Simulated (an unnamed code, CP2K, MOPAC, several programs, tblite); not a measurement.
# CdCO3 (R-3c) from semi-empirical methods to plane-wave DFT

A 10-atom cell of CdCO3 started from a crystallographic database, relaxed with r2SCAN in the unnamed code, was computed with several methods. It is trigonal, R-3c (No. 167); a = 4.943 Å, c = 16.296 Å in the conventional setting, 11.50 Å³ an atom. Around Cd lie 6 O at 2.30 Å; around C lie 3 O at 1.29 Å; around O lie 1 C at 1.29 Å and 2 Cd at 2.30 Å. (Simulation; spin polarisation is off.)

```
CELL_PARAMETERS angstrom
2.47167 1.42702 5.43185
-2.47167 1.42702 5.43185
0.00000 -2.85404 5.43185
ATOMIC_POSITIONS crystal
Cd 0.00000 0.00000 0.00000
Cd 0.50000 0.50000 0.50000
C 0.25000 0.25000 0.25000
C 0.75000 0.75000 0.75000
O 0.51015 0.98985 0.25000
O 0.25000 0.51015 0.98985
O 0.98985 0.25000 0.51015
O 0.48985 0.01015 0.75000
O 0.75000 0.48985 0.01015
O 0.01015 0.75000 0.48985
```

Gaps and times are for a single point on this cell; volume and bulk modulus come from each method's own relaxation or energy curve at fixed shape, which is too stiff where a cell has free coordinates or axes. Times are rough, from shared hosts (Arm Neoverse N1), and each method has its own mesh and cell size. A double dagger marks a value from a curve with shape and coordinates held. PM6 (MOPAC), PM7 (MOPAC), GFN1-xTB (tblite), GFN2-xTB (tblite) treat a cluster of cells at its zone centre, which samples few k points: where these miss a band edge, the gap comes out too large for that reason alone. Gaps from k meshes are read at a limited set of points (mesh, symmetry points, PBE's band edges), so each method's own least gap may be somewhat smaller. xTB and the PM methods were fitted mostly to molecules, and can miss a solid's gap by electronvolts. Minimal bases can be far off for gaps. d marks a direct gap, i an indirect one (no mark: not told apart), a dash a value that wasn't computed or didn't pass its checks.

```csv
method,kind,gap (eV),own volume (Å³/atom),bulk modulus (GPa),atoms computed,processor time
light PBE (260 eV and a coarse mesh),light plane-wave,2.74 i,–,–,10,3.3 s
GFN1-xTB (tblite),tight binding,1.45,11.70‡,147‡,120,–
PM7 (MOPAC),semi-empirical,8.95,11.25‡,264‡,120,–
GFN2-xTB (tblite),tight binding,2.00,11.18‡,147‡,120,–
PBE,semilocal,2.89 i,12.00,154‡,10,21 s
r2SCAN,semilocal,3.47 i,11.50,176‡,10,47 s
PBE/SZV (CP2K),small basis,3.17 i,–,–,10,–
PBE/DZVP (CP2K),small basis,2.88 i,12.02‡,155‡,10,–
PM6 (MOPAC),semi-empirical,2.27,–,–,120,–
```

Against r2SCAN (3.47 eV) and with closed or daggered gaps left aside, the nearest gap at the points sampled is that of PBE/SZV (CP2K) (-0.30 eV) and the farthest that of PM7 (MOPAC) (+5.48 eV). r2SCAN is only a yardstick of convenience: semilocal gaps usually lie below measured ones, which GLLB-SC and hybrids aim to mend.

Volumes against r2SCAN's: PBE +4.4 %.

Runs without a result: GLLB-SC (GPAW) (single point).

Spin-orbit coupling is left out.
